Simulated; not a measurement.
## Li3Au: frozen-core PAW against all-electron methods

```
Li Au
1.0
     0.00000    3.15100    3.15100
     3.15100    0.00000    3.15100
     3.15100    3.15100    0.00000
Li Au
3 1
Cartesian
  1.5755 1.5755 1.5755
  4.7265 4.7265 4.7265
  3.1510 3.1510 3.1510
  0.0000 0.0000 0.0000
```

Atom numbers follow the list: Li1, Li2, Li3, Au4.

The cell is COD entry 1510223, as deposited and not checked against the literature; nothing was relaxed.

No spin–orbit coupling, which matters for the heavy atoms here.

All numbers are computed: DFT, PBE, PAW with the program's default frozen-core files, scalar-relativistic; DFT, PBE, all-electron PAW with datasets made for the crystal, scalar-relativistic; DFT, PBE, all-electron LAPW, scalar-relativistic.

For PAW: a Γ-centred 10×10×10 k mesh, Fermi–Dirac smearing of 0.05 eV, cutoff 420 eV, no spin polarisation. The crystal-made all-electron datasets (AE datasets) take a cutoff of 260 eV at this cell. LAPW targets a basis error of 0.5 meV/atom. The runs share mesh, smearing and spin set-up. Plane-wave (PAW) pressures include the program's estimate of the Pulay term.

Stress and pressure are positive in compression.

Levels count from the Fermi level.

| quantity | PAW | AE datasets | LAPW |
| --- | --- | --- | --- |
| pressure (GPa) | -0.08 | -0.09 | -0.08 |
| highest filled level at K (eV) | -0.648 | -0.648 | -0.648 |
| lowest empty level at K (eV) | 0.779 | 0.779 | 0.779 |
| highest filled level at Γ (eV) | -4.084 | -4.084 | -4.084 |
| lowest empty level at Γ (eV) | 3.993 | 3.993 | 3.993 |

PAW's pressure differs from the LAPW value by about 0.01 GPa or less.

Time and hardware: 3 timed runs behind this (inputs of 4 atoms) needed 13 to 30 s of wall time each, on one thread (processor not recorded). The program was a development build.
